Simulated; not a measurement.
A sublattice moved along a line in CaF₂

Method: DFT r2SCAN, scalar-relativistic, plane waves, PAW. The runs took a 500 eV cutoff, a Γ-centred 8×8×8 mesh and Gaussian smearing (0.05 eV). No spin polarisation. Energies are free energies at this smearing, counted from the undisturbed cell; pressure is positive in compression.

The starting cell (as given, not relaxed at this level; it stands at -1.1 GPa):

```xyz
3
Lattice="0.0000 2.7313 2.7313 2.7313 0.0000 2.7313 2.7313 2.7313 0.0000" Properties=species:S:1:pos:R:3 pbc="T T T"
Ca    0.0000    0.0000    0.0000
F     1.3656    1.3656    1.3656
F     4.0969    4.0969    4.0969
```

Every F atom is moved by x along the Cartesian unit vector (0.000, 0.000, 1.000); the cell and all other atoms stay fixed.

| x (Å) | ΔE (meV/cell) |
| --- | --- |
| -0.3000 | 211.3 |
| -0.1500 | 52.1 |
| 0.0000 | 0.0 |
| 0.0375 | 3.2 |
| 0.0750 | 13.0 |
| 0.1125 | 29.3 |
| 0.1875 | 81.7 |
| 0.2250 | 118.0 |
| 0.2625 | 161.2 |

(1) Predict the force along x on the moved atoms (eV/Å) at each point.

## Answers

(1)
```csv
x (Å),force along x on the moved atoms (eV/Å)
-0.3000,1.43
-0.1500,0.70
0.0000,0.00
0.0375,-0.17
0.0750,-0.35
0.1125,-0.52
0.1875,-0.88
0.2250,-1.06
0.2625,-1.24
```

Timing: 8 of the runs behind this (r2SCAN single point; inputs of 3 atoms) took 2.6 to 8.9 s of wall time each (median 6.9 s), on one thread of Arm Neoverse V2. Launch command: `dft run input.yaml --threads 1 --pin off --max-ram 2560MiB --backend cpu --events-out ev --progress --plain --runs-dir out`. The hosts were shared with other jobs. The program was a development build.
